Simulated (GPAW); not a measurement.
# CdTe (F-43m) in GPAW: a series of runs

The runs below take CdTe through relaxation of cell and atoms, single point, with RPBE, revPBE, BLYP, PBE.

All numbers are computed with GPAW 26.7.0; they aren't measurements. Logs are shortened: lines on timing, memory, paths and dates and some standing lists are left out, and cuts for length are marked. The log counts tension as positive stress, the text compression.

**Measured values to compare with.**

A printed reference work, data compilation reports, for a bulk crystal of CdTe at 0 K: band gap 1.607 eV.

The results are compared with them further down.

## (1) The crystal as given

Symmetry: F-43m, No. 216, cubic system. The conventional cell has a = 6.410 Å, b = 6.410 Å, c = 6.410 Å, α = 90.00°, β = 90.00°, γ = 90.00°. Around Te (site symmetry -43m) lie 4 Cd at 2.78 Å. Cd (site symmetry -43m) is surrounded by 4 Te at 2.78 Å.

## (2) Relaxation of cell and atoms, RPBE

Contents of run.py:

```python
from ase.filters import FrechetCellFilter
from ase.io import read, write
from ase.optimize import FIRE
from gpaw import GPAW, PW

atoms = read('POSCAR')

calc = GPAW(mode=PW(600),
            xc='RPBE',
            kpts={'size': (7, 7, 7), 'gamma': True},
            occupations={'name': 'fermi-dirac', 'width': 0.05},
            nbands=18,
            convergence={'density': 1e-05, 'forces': 0.0001},
            maxiter=150,
            txt='gpaw.txt')
atoms.calc = calc
opt = FIRE(FrechetCellFilter(atoms), trajectory='relax.traj', logfile='-')
done = opt.run(fmax=0.02, steps=40)
calc.write('gs.gpw')
write('result.traj', atoms)
print('Converged:', done)
print('Cell:', atoms.cell.cellpar().round(4))
print('Volume:', round(atoms.get_volume(), 4))
print(atoms.get_scaled_positions().round(5))
```

Contents of POSCAR:

```
CdTe
1.0
    0.0000000000      3.2050000000      3.2050000000
    3.2050000000      0.0000000000      3.2050000000
    3.2050000000      3.2050000000      0.0000000000
Te Cd
1 1
Direct
    0.7500000000      0.7500000000      0.7500000000
    0.0000000000      0.0000000000      0.0000000000
```

Potentials or basis: the program's PAW data sets (release 1.2.1) made for this functional, pw.

Started as:

```console
> OMP_NUM_THREADS=1 python run.py
```

gpaw.txt:

```text
__  _  _
 | _ |_)|_||  |
 |__||  | ||/\| - 26.7.0

Input parameters:
  mode=PW(ecut=600.0),
  convergence={'density': 1e-05, 'forces': 0.0001},
  kpts=MonkhorstPack(size=(7, 7, 7), gamma=True),
  maxiter=150,
  nbands=18,
  occupations=Occupations(name='fermi-dirac', width=0.05),
  xc=XC(name='RPBE')

Diagonalizing LCAO Hamiltonian
Converting LCAO to pw mode

                      Te

       Cd

Atoms  # Å, Bohr magnetons
|   | symbol |        x |        y |        z |    initial magnetic moments |
|---|--------|----------|----------|----------|-----------------------------|
| 0 |     Te | 4.807500 | 4.807500 | 4.807500 | ( 0.0000,  0.0000,  0.0000) |
| 1 |     Cd | 0.000000 | 0.000000 | 0.000000 | ( 0.0000,  0.0000,  0.0000) |

Unit cell  # Å
| periodic |        x |        y |        z |  lengths |    angles |
|----------|----------|----------|----------|----------|-----------|
|      yes | 0.000000 | 3.205000 | 3.205000 | 4.532554 | 60.000000 |
|      yes | 3.205000 | 0.000000 | 3.205000 | 4.532554 | 60.000000 |
|      yes | 3.205000 | 3.205000 | 0.000000 | 4.532554 | 60.000000 |
[... 495 lines left out ...]
Atoms  # Å, Bohr magnetons
|   | symbol |         x |         y |         z |    initial magnetic moments |
|---|--------|-----------|-----------|-----------|-----------------------------|
| 0 |     Te |  4.886673 |  4.886673 |  4.886673 | ( 0.0000,  0.0000,  0.0000) |
| 1 |     Cd | -0.000000 | -0.000000 | -0.000000 | ( 0.0000,  0.0000,  0.0000) |

Unit cell  # Å
| periodic |        x |         y |        z |  lengths |    angles |
|----------|----------|-----------|----------|----------|-----------|
|      yes | 0.000000 |  3.257782 | 3.257782 | 4.607200 | 60.000000 |
|      yes | 3.257782 | -0.000000 | 3.257782 | 4.607200 | 60.000000 |
|      yes | 3.257782 |  3.257782 | 0.000000 | 4.607200 | 60.000000 |

Number of symmetries: 24
Symmetry operations  # r_c * U_cc + t_c -> r_c
|    | kind |            matrix            |
|----|------|------------------------------|
|  0 |  E   |  1, 0, 0,  0, 1, 0,  0, 0, 1 |
|  1 |  σ   |  1, 0, 0,  0, 0, 1,  0, 1, 0 |
|  2 |  σ   |  1, 0,-1,  0, 1,-1,  0, 0,-1 |
|  3 |  C3  |  1, 0,-1,  0, 0,-1,  0, 1,-1 |
|  4 |  C3  |  1,-1, 0,  0,-1, 1,  0,-1, 0 |
|  5 |  σ   |  1,-1, 0,  0,-1, 0,  0,-1, 1 |
|  6 |  σ   |  0, 1, 0,  1, 0, 0,  0, 0, 1 |
|  7 |  C3  |  0, 1, 0,  0, 0, 1,  1, 0, 0 |
|  8 |  C2  |  0, 1,-1,  1, 0,-1,  0, 0,-1 |
[... 480 lines left out ...]
Atoms  # Å, Bohr magnetons
|   | symbol |         x |         y |         z |    initial magnetic moments |
|---|--------|-----------|-----------|-----------|-----------------------------|
| 0 |     Te |  5.033061 |  5.033061 |  5.033061 | ( 0.0000,  0.0000,  0.0000) |
| 1 |     Cd | -0.000000 | -0.000000 | -0.000000 | ( 0.0000,  0.0000,  0.0000) |

Unit cell  # Å
| periodic |         x |         y |        z |  lengths |    angles |
|----------|-----------|-----------|----------|----------|-----------|
|      yes | -0.000000 |  3.355374 | 3.355374 | 4.745215 | 60.000000 |
|      yes |  3.355374 | -0.000000 | 3.355374 | 4.745215 | 60.000000 |
|      yes |  3.355374 |  3.355374 | 0.000000 | 4.745215 | 60.000000 |

Number of symmetries: 24
Symmetry operations  # r_c * U_cc + t_c -> r_c
|    | kind |            matrix            |
|----|------|------------------------------|
|  0 |  E   |  1, 0, 0,  0, 1, 0,  0, 0, 1 |
|  1 |  σ   |  1, 0, 0,  0, 0, 1,  0, 1, 0 |
|  2 |  σ   |  1, 0,-1,  0, 1,-1,  0, 0,-1 |
|  3 |  C3  |  1, 0,-1,  0, 0,-1,  0, 1,-1 |
|  4 |  C3  |  1,-1, 0,  0,-1, 1,  0,-1, 0 |
|  5 |  σ   |  1,-1, 0,  0,-1, 0,  0,-1, 1 |
|  6 |  σ   |  0, 1, 0,  1, 0, 0,  0, 0, 1 |
|  7 |  C3  |  0, 1, 0,  0, 0, 1,  1, 0, 0 |
|  8 |  C2  |  0, 1,-1,  1, 0,-1,  0, 0,-1 |
[... 208 lines left out ...]
Stress tensor  # eV/Ang^3
|         x |         y |         z |
|-----------|-----------|-----------|
|  0.001029 |  0.000000 | -0.000000 |
|  0.000000 |  0.001029 | -0.000000 |
| -0.000000 | -0.000000 |  0.001029 |

Forces  # eV/Ang
|        x |        y |       z |
[... 39 lines left out ...]
|---------|-|-------------|-------|-------|------|
|iter:   1| |   -4.453093 | -5.91 |       |      |
|iter:   2| |   -4.453094 | -8.17c| -3.87 |      |
|iter:   3| |   -4.453101c| -7.33 | -3.91 |      |
|iter:   4| |   -4.453103c| -7.54c| -4.49 |      |
|iter:   5| |   -4.453103c| -7.77c| -4.85 |      |
|iter:   6| |   -4.453103c| -8.62c| -5.98c|      |
|iter:   7| |   -4.453103c| -9.13c| -6.30c|-15.92c|
[... 240 lines left out ...]
SCF iterations
|iter     | |      energy | eigst |  dens |force |
|---------|-|-------------|-------|-------|------|
|iter:   1| |   -4.453117 | -5.31 |       |      |
|iter:   2| |   -4.453117 | -7.62c| -3.60 |      |
|iter:   3| |   -4.453121c| -6.74 | -3.64 |      |
|iter:   4| |   -4.453123c| -7.90c| -4.30 |      |
|iter:   5| |   -4.453123c| -7.77c| -4.65 |      |
|iter:   6| |   -4.453123c| -8.06c| -5.58c|      |
|iter:   7| |   -4.453123c| -9.03c| -6.11c|-15.97c|
[... 291 lines left out ...]
Gap: 0.615 eV
Transition (v -> c):
  (s=0, k=0, n=8, [0.00, 0.00, 0.00]) -> (s=0, k=0, n=9, [0.00, 0.00, 0.00])
No difference between direct/indirect transitions

Stress tensor  # eV/Ang^3
|        x |         y |         z |
|----------|-----------|-----------|
| 0.000866 |  0.000000 |  0.000000 |
| 0.000000 |  0.000866 | -0.000000 |
| 0.000000 | -0.000000 |  0.000866 |

Forces  # eV/Ang
|       x |        y |        z |
|---------|----------|----------|
| 0.00000 | -0.00000 | -0.00000 |  # Te   0
| 0.00000 | -0.00000 |  0.00000 |  # Cd   1
[... 7 lines left out ...]
Atoms  # Å, Bohr magnetons
|   | symbol |         x |         y |         z |    initial magnetic moments |
|---|--------|-----------|-----------|-----------|-----------------------------|
| 0 |     Te |  5.030714 |  5.030714 |  5.030714 | ( 0.0000,  0.0000,  0.0000) |
| 1 |     Cd | -0.000000 | -0.000000 | -0.000000 | ( 0.0000,  0.0000,  0.0000) |

Unit cell  # Å
| periodic |         x |         y |         z |  lengths |    angles |
|----------|-----------|-----------|-----------|----------|-----------|
|      yes | -0.000000 |  3.353809 |  3.353809 | 4.743003 | 60.000000 |
|      yes |  3.353809 | -0.000000 |  3.353809 | 4.743003 | 60.000000 |
|      yes |  3.353809 |  3.353809 | -0.000000 | 4.743003 | 60.000000 |

Number of symmetries: 24
Symmetry operations  # r_c * U_cc + t_c -> r_c
|    | kind |            matrix            |
|----|------|------------------------------|
|  0 |  E   |  1, 0, 0,  0, 1, 0,  0, 0, 1 |
|  1 |  σ   |  1, 0, 0,  0, 0, 1,  0, 1, 0 |
|  2 |  σ   |  1, 0,-1,  0, 1,-1,  0, 0,-1 |
|  3 |  C3  |  1, 0,-1,  0, 0,-1,  0, 1,-1 |
|  4 |  C3  |  1,-1, 0,  0,-1, 1,  0,-1, 0 |
|  5 |  σ   |  1,-1, 0,  0,-1, 0,  0,-1, 1 |
|  6 |  σ   |  0, 1, 0,  1, 0, 0,  0, 0, 1 |
|  7 |  C3  |  0, 1, 0,  0, 0, 1,  1, 0, 0 |
|  8 |  C2  |  0, 1,-1,  1, 0,-1,  0, 0,-1 |
[... 200 lines left out ...]
Gap: 0.617 eV
Transition (v -> c):
  (s=0, k=0, n=8, [0.00, 0.00, 0.00]) -> (s=0, k=0, n=9, [0.00, 0.00, 0.00])
No difference between direct/indirect transitions

Stress tensor  # eV/Ang^3
|         x |         y |        z |
|-----------|-----------|----------|
|  0.000764 | -0.000000 | 0.000000 |
| -0.000000 |  0.000764 | 0.000000 |
|  0.000000 |  0.000000 | 0.000764 |

Forces  # eV/Ang
|        x |       y |        z |
|----------|---------|----------|
|  0.00000 | 0.00000 |  0.00000 |  # Te   0
| -0.00000 | 0.00000 | -0.00000 |  # Cd   1
[... 7 lines left out ...]
Atoms  # Å, Bohr magnetons
|   | symbol |         x |         y |         z |    initial magnetic moments |
|---|--------|-----------|-----------|-----------|-----------------------------|
| 0 |     Te |  5.029620 |  5.029620 |  5.029620 | ( 0.0000,  0.0000,  0.0000) |
| 1 |     Cd | -0.000000 | -0.000000 | -0.000000 | ( 0.0000,  0.0000,  0.0000) |

Unit cell  # Å
| periodic |         x |         y |         z |  lengths |    angles |
|----------|-----------|-----------|-----------|----------|-----------|
|      yes | -0.000000 |  3.353080 |  3.353080 | 4.741972 | 60.000000 |
|      yes |  3.353080 | -0.000000 |  3.353080 | 4.741972 | 60.000000 |
|      yes |  3.353080 |  3.353080 | -0.000000 | 4.741972 | 60.000000 |

Number of symmetries: 24
Symmetry operations  # r_c * U_cc + t_c -> r_c
|    | kind |            matrix            |
|----|------|------------------------------|
|  0 |  E   |  1, 0, 0,  0, 1, 0,  0, 0, 1 |
|  1 |  σ   |  1, 0, 0,  0, 0, 1,  0, 1, 0 |
|  2 |  σ   |  1, 0,-1,  0, 1,-1,  0, 0,-1 |
|  3 |  C3  |  1, 0,-1,  0, 0,-1,  0, 1,-1 |
|  4 |  C3  |  1,-1, 0,  0,-1, 1,  0,-1, 0 |
|  5 |  σ   |  1,-1, 0,  0,-1, 0,  0,-1, 1 |
|  6 |  σ   |  0, 1, 0,  1, 0, 0,  0, 0, 1 |
|  7 |  C3  |  0, 1, 0,  0, 0, 1,  1, 0, 0 |
|  8 |  C2  |  0, 1,-1,  1, 0,-1,  0, 0,-1 |
[... 462 lines left out ...]
Forces  # eV/Ang
|       x |        y |        z |
|---------|----------|----------|
| 0.00000 |  0.00000 |  0.00000 |  # Te   0
| 0.00000 | -0.00000 | -0.00000 |  # Cd   1

# Writing to gs.gpw (mode='')
```

Run time: 2.6 min. Hardware: 1 thread of Arm Neoverse V1, shared host; peak memory 0.27 GiB.

Results:

- Free energy: -4.4533 eV
- Relaxed volume: 37.67 Å³/atom
- Relaxed cell: a = 4.741 Å, b = 4.741 Å, c = 4.741 Å, α = 60.00°, β = 60.00°, γ = 60.00°
- Space group after relaxing (to 0.05 Å): F-43m (No. 216)
- Energy gained by relaxing: 71.6 meV/atom
- Ionic steps: 11
- Pressure after relaxing: -0.1 GPa
- Band gap on the k mesh: 0.62 eV, direct

The path:
| step | energy change (eV) | largest force (eV/Å) | pressure (GPa) | volume (Å³) |
| --- | --- | --- | --- | --- |
| 1 | 0.0000 | 0.0000 | 5.58 | 65.84 |
| 2 | -0.0365 | 0.0000 | 4.66 | 66.99 |
| 3 | -0.0890 | 0.0000 | 3.12 | 69.15 |
| 4 | -0.1304 | 0.0000 | 1.40 | 72.11 |
| 5 | -0.1431 | 0.0000 | -0.16 | 75.55 |
| 6 | -0.1432 | 0.0000 | -0.16 | 75.54 |
| 7 | -0.1432 | 0.0000 | -0.15 | 75.52 |
| 8 | -0.1432 | 0.0000 | -0.14 | 75.49 |
| 9 | -0.1432 | 0.0000 | -0.12 | 75.45 |
| 10 | -0.1433 | 0.0000 | -0.10 | 75.40 |
| 11 | -0.1433 | 0.0000 | -0.08 | 75.34 |

Final structure:
```xyz
2
Lattice="0.0000 3.3523 3.3523 3.3523 0.0000 3.3523 3.3523 3.3523 0.0000" Properties=species:S:1:pos:R:3 pbc="T T T"
Te    5.0284    5.0284    5.0284
Cd    0.0000    0.0000    0.0000
```

Caveat: the real-space grid changes only in steps as the cell moves; spin-orbit coupling is left out, which moves the levels of the heavy elements; the volume moved by +14 % from the deposited cell, more than functionals usually miss. RPBE and its kin give volumes clearly too large for solids.

## (3) Relaxation of cell and atoms, revPBE, target pressure 10 GPa, at which the enthalpy is minimised

Edit run.py of step 2 so:

```diff
@@ -2,3 +2,4 @@
 from ase.io import read, write
-from ase.optimize import FIRE
+from ase.optimize import BFGS
+from ase.units import GPa
 from gpaw import GPAW, PW
@@ -8,3 +9,3 @@
 calc = GPAW(mode=PW(600),
-            xc='RPBE',
+            xc='revPBE',
             kpts={'size': (7, 7, 7), 'gamma': True},
@@ -16,4 +17,4 @@
 atoms.calc = calc
-opt = FIRE(FrechetCellFilter(atoms), trajectory='relax.traj', logfile='-')
-done = opt.run(fmax=0.02, steps=40)
+opt = BFGS(FrechetCellFilter(atoms, scalar_pressure=10 * GPa), trajectory='relax.traj', logfile='-')
+done = opt.run(fmax=0.05, steps=100)
 calc.write('gs.gpw')
```

POSCAR is that of step 2.

Potentials or basis: the program's PAW data sets (release 1.2.1) made for this functional, pw.

Started as:

```console
> OMP_NUM_THREADS=1 python run.py
```

Run time: 57 s. Hardware: 1 thread of Arm Neoverse V1, shared host; peak memory 0.21 GiB.

Results (log left out):

```yaml
Free_energy: -4.1788 eV
Relaxed_volume: 30.52 Å³/atom
Relaxed_cell: a = 4.420 Å, b = 4.420 Å, c = 4.420 Å, α = 60.00°, β = 60.00°, γ = 60.00°
Space_group_after_relaxing_to_0.05_Å: F-43m (No. 216)
Energy_change_on_relaxing_the_enthalpy_is_what_falls: +110.8 meV/atom
Ionic_steps: 4
Pressure_after_relaxing: 10.0 GPa
Band_gap_on_the_k_mesh: 1.21 eV, direct
```

The path:
```csv
step,energy change (eV),largest force (eV/Å),pressure (GPa),volume (Å³)
1,0.0000,0.0000,5.10,65.84
2,0.0502,0.0000,6.34,64.44
3,0.2393,0.0000,10.33,60.76
4,0.2216,0.0000,9.98,61.04
```

Final structure:
```
Te Cd
1.0
     0.00000    3.12513    3.12513
     3.12513    0.00000    3.12513
     3.12513    3.12513    0.00000
Te Cd
1 1
Cartesian
  4.6877 4.6877 4.6877
  0.0000 0.0000 0.0000
```

Levels at points of the mesh, in eV from the valence-band top:
```tsv
k point	band 7	band 8	band 9	band 10	band 11	band 12
(0.00, 0.00, 0.00)	0.00	0.00	0.00	1.21	4.54	4.54
```

Caveat: the real-space grid changes only in steps as the cell moves; spin-orbit coupling is left out, which moves the levels of the heavy elements.

## (4) Relaxation of cell and atoms, BLYP, target pressure 2 GPa, at which the enthalpy is minimised

Contents of run.py:

```python
from ase import Atoms
from ase.filters import FrechetCellFilter
from ase.io import write
from ase.optimize import BFGS
from ase.units import GPa
from gpaw import GPAW, PW, setup_paths

setup_paths.insert(0, '.')

atoms = Atoms(['Te', 'Cd'],
              cell=[[0.0, 3.205, 3.205],
                    [3.205, 0.0, 3.205],
                    [3.205, 3.205, 0.0]],
              scaled_positions=[[0.75, 0.75, 0.75],
                                [0.0, 0.0, 0.0]],
              pbc=True)

calc = GPAW(mode=PW(600),
            xc='BLYP',
            kpts={'size': (7, 7, 7), 'gamma': True},
            occupations={'name': 'fermi-dirac', 'width': 0.05},
            nbands=18,
            convergence={'density': 1e-05, 'forces': 0.0001},
            eigensolver='davidson',
            maxiter=150,
            txt='gpaw.txt')
atoms.calc = calc
opt = BFGS(FrechetCellFilter(atoms, scalar_pressure=2 * GPa), trajectory='relax.traj', logfile='-')
done = opt.run(fmax=0.02, steps=60)
calc.write('gs.gpw')
write('result.traj', atoms)
print('Converged:', done)
print('Cell:', atoms.cell.cellpar().round(4))
print('Volume:', round(atoms.get_volume(), 4))
print(atoms.get_scaled_positions().round(5))
```

Potentials or basis: PAW data sets generated in the run's folder for this functional, pw.

Started as:

```console
> gpaw-setup -f BLYP Cd Te
> OMP_NUM_THREADS=1 python run.py
```

Wall time 70 s (1 thread of Arm Neoverse V1, shared host); peak memory 0.23 GiB.

It converged, with:

```yaml
Free_energy: -3.9985 eV
Relaxed_volume: 36.13 Å³/atom
Relaxed_cell: a = 4.675 Å, b = 4.675 Å, c = 4.675 Å, α = 60.00°, β = 60.00°, γ = 60.00°
Space_group_after_relaxing_to_0.05_Å: F-43m (No. 216)
Energy_change_on_relaxing_the_enthalpy_is_what_falls: -81.9 meV/atom
Ionic_steps: 4
Pressure_after_relaxing: 2.0 GPa
Band_gap_on_the_k_mesh: 0.49 eV, direct
```

The path:
| step | energy change (eV) | largest force (eV/Å) | pressure (GPa) | volume (Å³) |
| --- | --- | --- | --- | --- |
| 1 | 0.0000 | 0.0000 | 6.50 | 65.84 |
| 2 | -0.0489 | 0.0000 | 5.39 | 67.16 |
| 3 | -0.1568 | 0.0000 | 2.31 | 71.74 |
| 4 | -0.1639 | 0.0000 | 2.03 | 72.26 |

Final structure:
```
Te Cd
1.0
     0.00000    3.30592    3.30592
     3.30592    0.00000    3.30592
     3.30592    3.30592    0.00000
Te Cd
1 1
Direct
  0.75000 0.75000 0.75000
  0.00000 0.00000 0.00000
```

Levels at points of the mesh, in eV from the valence-band top:
```tsv
k point	band 6	band 7	band 8	band 9	band 10	band 11	band 12	band 13
(0.00, 0.00, 0.00)	-7.88	0.00	0.00	0.00	0.49	4.66	4.66	4.66
```

Caveat: the real-space grid changes only in steps as the cell moves; spin-orbit coupling is left out, which moves the levels of the heavy elements. BLYP gaps usually lie below the measured ones, often by a third to a half.

## (5) Single point, PBE

Contents of run.py:

```python
from ase.dft.bandgap import bandgap
from ase.io import read, write
from ase.units import GPa
from gpaw import GPAW, PW

atoms = read('POSCAR')

calc = GPAW(mode=PW(600),
            xc='PBE',
            kpts={'size': (7, 7, 7), 'gamma': True},
            occupations={'name': 'methfessel-paxton', 'order': 0, 'width': 0.012},
            nbands=18,
            convergence={'density': 1e-05, 'energy': 1e-05},
            maxiter=150,
            txt='gpaw.txt')
atoms.calc = calc
energy = atoms.get_potential_energy()
forces = atoms.get_forces()
stress = atoms.get_stress()
calc.write('gs.gpw')
write('result.traj', atoms)
print(f'Energy: {energy:.6f} eV')
print('Forces (eV/A):')
print(forces.round(4))
print('Stress (GPa):', (stress / GPa).round(3))
print('Fermi level:', round(calc.get_fermi_level(), 4), 'eV')
print(f'Gap: {bandgap(calc)[0]:.4f} eV, direct: {bandgap(calc, direct=True)[0]:.4f} eV')
```

POSCAR is that of step 3.

Potentials or basis: GPAW PAW data sets (gpaw-data 1.2.1), pw.

Started as:

```console
> OMP_NUM_THREADS=1 python run.py
```

Run time: 18 s. Hardware: 1 thread of Arm Neoverse V1, shared host; peak memory 0.17 GiB.

The run converged. Its results:

```
Free energy            : -5.0116 eV
Pressure               : 3.8 GPa
Band gap on the k mesh : 0.87 eV, direct
```

Levels at points of the mesh, in eV from the valence-band top:
```csv
k point,band 6,band 7,band 8,band 9,band 10,band 11,band 12,band 13
"(0.00, 0.00, 0.00)",-8.07,0.00,0.00,0.00,0.87,4.57,4.57,4.57
```

Caveat: spin-orbit coupling is left out, which moves the levels of the heavy elements.

## (6) Summary

| task | level | potentials or basis | cell | smearing | optimizer | fmax | max steps | convergence | target pressure | gap on the mesh (eV) | pressure (GPa) |
| --- | --- | --- | --- | --- | --- | --- | --- | --- | --- | --- | --- |
| relaxation of cell and atoms | RPBE | the program's PAW data sets (release 1.2.1) made for this functional, pw | relaxed | fermi-dirac 0.05 eV | FIRE | 0.02 eV/Å | 40 | density=1e-05 forces=0.0001 | - | 0.62 | -0.1 |
| relaxation of cell and atoms | revPBE | the program's PAW data sets (release 1.2.1) made for this functional, pw | relaxed to 10 GPa | fermi-dirac 0.05 eV | BFGS | 0.05 eV/Å | 100 | density=1e-05 forces=0.0001 | 10 GPa | 1.21 | 10.0 |
| relaxation of cell and atoms | BLYP | PAW data sets generated in the run's folder for this functional, pw | relaxed to 2 GPa | fermi-dirac 0.05 eV | BFGS | 0.02 eV/Å | 60 | density=1e-05 forces=0.0001 | 2 GPa | 0.49 | 2.0 |
| single point | PBE | GPAW PAW data sets (gpaw-data 1.2.1), pw | as given | gaussian 0.012 eV | - | - | - | - | - | 0.87 | 3.8 |

Alike in all rows: no spin polarisation; k mesh 7 × 7 × 7; cutoff (eV) 600.

Caveats: spin-orbit coupling is left out, which moves the levels of the heavy elements; the real-space grid changes only in steps as the cell moves (some runs); the volume moved by +14 % from the deposited cell, more than functionals usually miss (some runs).

Total energies depend on the potentials used, so only differences within one code and one set of settings carry meaning.

## (7) Comparison with measurements

Step 5. Measured gap of CdTe: 1.607 eV (0 K; a printed reference work, data compilation). This calculation gives 0.87 eV (-0.74 eV). Spin-orbit coupling on Cd, Te is left out. The value is that of PBE, without temperature or zero-point motion. Semilocal functionals fall short of measured gaps as a rule.
